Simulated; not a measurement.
## Run record: phonons of CsH (Fm-3m)

Level of theory: PBEsol, PAW on the program's default frozen-core files (fitted under PBE), scalar-relativistic.

The cell comes from a PAW relaxation under the same functional.

Launched as:

```sh
dft run input.yaml --threads 1 --pin off --max-ram 3072MiB --backend cpu --events-out ev --progress --plain --runs-dir out
```

input.yaml:

```yaml
crystal:
  lattice:
    - [0.0, 3.12508769759, 3.12508769759]
    - [3.12508769759, 0.0, 3.12508769759]
    - [3.12508769759, 3.12508769759, 0.0]
  atoms:
    - { symbol: Cs, position: [0.0, 0.0, 0.0] }
    - { symbol: H, position: [0.5, 0.5, 0.5] }
kpoints:
  mp_grid: { grid: [6, 6, 6] }
scf:
  occupations: { method: fixed }
hamiltonian:
  xc: pbesol
  pseudopotentials: { kind: paw }
phonons:
  method: dfpt
  dielectric: true
  rigid_motions: translations
```

Output (shortened where marked):

```
Warning: RAYON_NUM_THREADS=1 ignored (pool sized by the plan → 1); use --threads N
Engine: dft, x86_64-unknown-linux-gnu
Pseudopotentials: kind: paw
Pseudopotential: Cs, paw, valence charge 9, recommended cutoff 420 eV (normal), Cs.paw
Pseudopotential: H, paw, valence charge 1, recommended cutoff 420 eV (normal), H.paw
Functional definition: PBEsol
  exchange = pbesol_x
  correlation = pbesol_c
Crystal: 2 atoms, lattice volume = 61.040 Å³
Basis set: ecut = 420 eV, 1243 PW (Γ), exchange–correlation on 60×60×60 points (8 copies of the dense FFT grid, shifted against one another)
Bands: 9, of which v1, the nominal top of the filled ones, is band 5 counted from 1 (4 counted from 0)
Symmetry: 48 space group operations
k-points: 30 of 216 (irreducible under 8 space group operations, time reversal used)
Non-local potential: Cs, projectors of the file, l = 0: 3, l = 1: 2, l = 2: 2, l = 3: 2
Non-local potential: H, projectors of the file, l = 0: 2, l = 1: 1
PAW form: soft (Blöchl's): semilocal exchange-correlation on the pseudo side does not see the compensation charge
PAW frozen core: Cs, regenerated for the run's functional, and the local potential with it (the file was generated under x = pbe(κ = 0.804, μ = 0.2195149727645171), c = pbe(β = 0.06672455060314922))
PAW one-centre angular grid: Cs, 194 points (default); XC on 64 Gauss nodes
PAW one-centre angular grid: H, 110 points (default); XC on 64 Gauss nodes
Initial density: superposition of atomic densities (neutral atoms: chi_scale 0, normalization atom), corrected by the library's trained network
Initial wavefunctions: pseudopotential atomic-orbital guess
Functional: x = pbesol(κ = 0.804, μ = 0.12345679012345678), c = pbesol(β = 0.046)
SCF iter   1: F=—  HF=-5601.803540 eV  |F-HF|=—  |Δ(HF+E_count)|=         —  Δρ=4.46e-3  dr2=1.22e-2  ethr=1.77e-3  ⟨swp⟩=4.0  Hψ=1713  notcnv=0  defer=56
preconditioner: auto → none  [insulator: Δε(μ)=1.947 eV  Ē_g=11.425 eV  n_scr=14 (ndim 8)  ℏωp=13.4 eV  f_vac=0.014  ε∞_Penn≈2.4]
SCF iter   2: F=—  HF=-5601.799800 eV  |F-HF|=—  |Δ(HF+E_count)|=   3.74e-3  Δρ=1.04e-3  dr2=6.11e-4  ethr=1.22e-4  ⟨swp⟩=2.0  Hψ=574  notcnv=0  defer=56
SCF iter   3: F=—  HF=-5601.799704 eV  |F-HF|=—  |Δ(HF+E_count)|=   9.61e-5  Δρ=2.44e-4  dr2=2.63e-5  ethr=6.11e-6  ⟨swp⟩=2.0  Hψ=358  notcnv=0  defer=56
SCF iter   4: F=—  HF=-5601.799711 eV  |F-HF|=—  |Δ(HF+E_count)|=   6.83e-6  Δρ=5.95e-5  dr2=1.20e-6  ethr=2.63e-7  ⟨swp⟩=2.0  Hψ=391  notcnv=0  defer=48
SCF iter   5: F=—  HF=-5601.799711 eV  |F-HF|=—  |Δ(HF+E_count)|=   1.34e-7  Δρ=8.46e-6  dr2=3.98e-8  ethr=1.20e-8  ⟨swp⟩=2.0  Hψ=418  notcnv=0  defer=8
SCF iter   6: F=—  HF=-5601.799711 eV  |F-HF|=—  |Δ(HF+E_count)|=   1.71e-8  Δρ=8.00e-7  dr2=3.91e-10  ethr=3.98e-10  ⟨swp⟩=2.1  Hψ=389  notcnv=0  defer=8
SCF iter   7: F=-5601.799711 eV  HF=-5601.799711 eV  |F-HF|=7.28e-12  |Δ(HF+E_count)|=  6.93e-10  Δρ=9.52e-8  dr2=5.81e-12  ethr=1.00e-12  ⟨swp⟩=9.0  Hψ=1857  notcnv=0
SCF 1 converged in 7 iterations: F = -5601.799711 eV  dr2 = 5.81e-12
  greatest PAW one-centre occupation: 0.927 electrons in one spin orbital (limit 2), on the Cs atom at site 0 (counted from 0), in its partial waves of l = 0
NSCF: frozen V_eff on 2 k-points
DFPT response loops at Γ: preconditioner auto → none (the input reference at scf.mixing.eps_inf says where Resta's filter doesn't serve); β = 0.50; Broyden in place of MSR1
── the response to a field inside a basis, on 6×6×6 k-points: an SCF that follows is theirs, and a resumed run solves both again ──
Bands: 6, of which v1, the nominal top of the filled ones, is band 5 counted from 1 (4 counted from 0)
k-points: 28 of 216 (irreducible under 12 space group operations)
Initial density: handed on by an earlier stage of this run
Initial wavefunctions: pseudopotential atomic-orbital guess (no wavefunctions were taken with the density)
Eigensolver: Dense (28 Hₖ)
SCF iter   1: F=—  HF=-5601.799622 eV  |F-HF|=—  |Δ(HF+E_count)|=         —  Δρ=1.39e-4  dr2=1.86e-6  ethr=1.00e-1
preconditioner: auto → none  [insulator: Δε(μ)=2.337 eV  Ē_g=9.645 eV  n_scr=14 (ndim 8)  ℏωp=13.4 eV  f_vac=0.011  ε∞_Penn≈2.9]
SCF iter   2: F=—  HF=-5601.799625 eV  |F-HF|=—  |Δ(HF+E_count)|=   2.65e-6  Δρ=7.01e-5  dr2=4.73e-7  ethr=1.86e-8
SCF iter   3: F=-5601.799626 eV  HF=-5601.799626 eV  |F-HF|=3.11e-9  |Δ(HF+E_count)|=   9.96e-7  Δρ=3.68e-6  dr2=5.90e-9  ethr=4.73e-9
SCF 1 converged in 3 iterations: F = -5601.799626 eV  dr2 = 5.90e-9
DFPT response loops at Γ: mixed as the last ones told, above
SCF converged after 7 iterations
Free energy (F): -5601.799711 eV
Harris-Foulkes:  -5601.799711 eV  (|F-HF|=7.28e-12)
Internal energy: -5601.799711 eV  (E = F + TS)
E sigma→0 (E₀):  -5601.799711 eV
Fermi energy:    3.720349 eV
--- Per-component energies (eV) ---
  E_band       = -56.586298
  E_kinetic    = 155.386391
  E_local      = -252.692824  (includes V_loc(G=0)·N_el)
  E_nonlocal   = 32.436400
  E_hartree    = 84.172395
  E_xc         = -181.666920
  E_vxc        = -137.831604  (∫ρ·V_xc dr)
  E_paw        = -4983.901170  (= ΣΔE_a)
  E_vpaw       = -22.228377  (= ΣTr[D̂ρ^β])
  E_aug_tail   = -0.001036  (compensation charges beyond the density's cutoff)
  E_ewald      = -455.677105
  E_core_change = 0.144160  (= ΣΔE_core)
  E_smearing   = -0.000000  (= −TS)
  E_closure    = 0.000000  (closes the sum)
  Σ components = -5601.799711   (vs F -5601.799711, Δ=0.00e0)
  k mesh reduced under 8 symmetry operations, with k and −k counted as one. Each operation leaves every solved perturbation unchanged. A smaller set is not considered because the run solves the response to a homogeneous field
  ASR residual: 1.183e-4 → 0.000e0 eV/Å²; symmetrization residual: 3.533e-7 eV/Å²
  ASR residual per site (eV/Å²): 1.18e-4 5.20e-5
  Γ frequencies (cm⁻¹): 0.00 0.00 0.00 402.62 402.62 402.62
  ε∞ (high-frequency dielectric tensor):
        3.297559    -0.000000     0.000000
       -0.000000     3.297559     0.000000
        0.000000     0.000000     3.297559
  ε⁰ (static dielectric tensor: ions relaxed, cell fixed):
        9.678666     0.000000     0.000000
        0.000000     9.678666     0.000000
        0.000000     0.000000     9.678666
  ε⁰ − ε∞ (ionic part):
        6.381107     0.000000     0.000000
        0.000000     6.381107     0.000000
        0.000000     0.000000     6.381107
  softest optical mode at Γ: 402.62 cm⁻¹; the repairs (sum rule, projections) moved no ω² at Γ by more than (3.82 cm⁻¹)²
  Born effective charges Z* (e; rows j = field, columns β = displacement):
    site 0:
         1.13301    0.00000   -0.00000
         0.00000    1.13301    0.00000
         0.00000    0.00000    1.13301
    site 1:
        -1.13301   -0.00000    0.00000
        -0.00000   -1.13301   -0.00000
        -0.00000   -0.00000   -1.13301
  Z* charge neutrality: 6.953e-4 e pre-enforcement
  solved inside a basis spanned on kpoints, on 6×6×6 k-points, its susceptibility summed on 10×10×10: ε∞ is read to err by 7.4e-3, Z* by 9.8e-3 e (field_mesh: kpoints solves on kpoints); Z* is corrected for what the basis lacks
  optical modes at Γ without the LO–TO term, one row a degenerate level:
      ω (cm⁻¹)  modes    IR ((D/Å)²/amu)
        402.62      3            88.8115
  optical modes at Γ + LO–TO along q̂ = [1.0000, 0.0000, 0.0000]:
      ω (cm⁻¹)  modes    IR ((D/Å)²/amu)
        402.62      2            59.2077
        689.78      1            29.6038
  optical modes at Γ + LO–TO along q̂ = [0.0000, 1.0000, 0.0000]:
      ω (cm⁻¹)  modes    IR ((D/Å)²/amu)
        402.62      2            59.2077
        689.78      1            29.6038
  optical modes at Γ + LO–TO along q̂ = [0.0000, 0.0000, 1.0000]:
      ω (cm⁻¹)  modes    IR ((D/Å)²/amu)
        402.62      2            59.2077
        689.78      1            29.6038
```

The run converged.

Field response:

Linear response of an insulating crystal by Kohn-Sham DFT to a field and to zone-centre displacements, local fields included; Born charges neutralised; LO modes for wave vectors along x and z; Cartesian axes as in the input.

| Quantity | Value |
| --- | --- |
| Dielectric electronic (x, y, z) | 3.298, 3.298, 3.298 |
| Dielectric static (x, y, z) | 9.679, 9.679, 9.679 |
| Highest phonon with field along x | 689.8 cm⁻¹ |
| Highest phonon with field along z | 689.8 cm⁻¹ |
| Highest phonon without field | 402.6 cm⁻¹ |

```tsv
atom	born charge xx (e)	born charge yy (e)	born charge zz (e)
Cs1	1.133	1.133	1.133
H2	-1.133	-1.133	-1.133
```

**Zone-centre phonons**

Harmonic phonons of a crystal by Kohn-Sham DFT at the given cell, standard atomic masses, acoustic sum rule imposed; negative wavenumbers are unstable modes; optical zone-centre levels upwards with Mulliken labels, activity, and the element with most of the kinetic energy.

| Item | Value |
| --- | --- |
| Point group | m-3m |

| number | phonon wavenumber (cm⁻¹) | label | infrared | raman | lead element |
| --- | --- | --- | --- | --- | --- |
| 1 | 402.6 | T1u | yes | no | H |

Caveats: frozen-core PAW files fitted under PBE, their cores solved anew for the functional of the run; zone-boundary modes aren't tested; no LO-TO term at the zone centre.

Cost: 19 s on 1 thread of Intel(R) Xeon(R) Platinum 8259CL CPU @ 2.50GHz (Skylake/Cascade Lake) (shared host), peak memory 0.47 GiB.
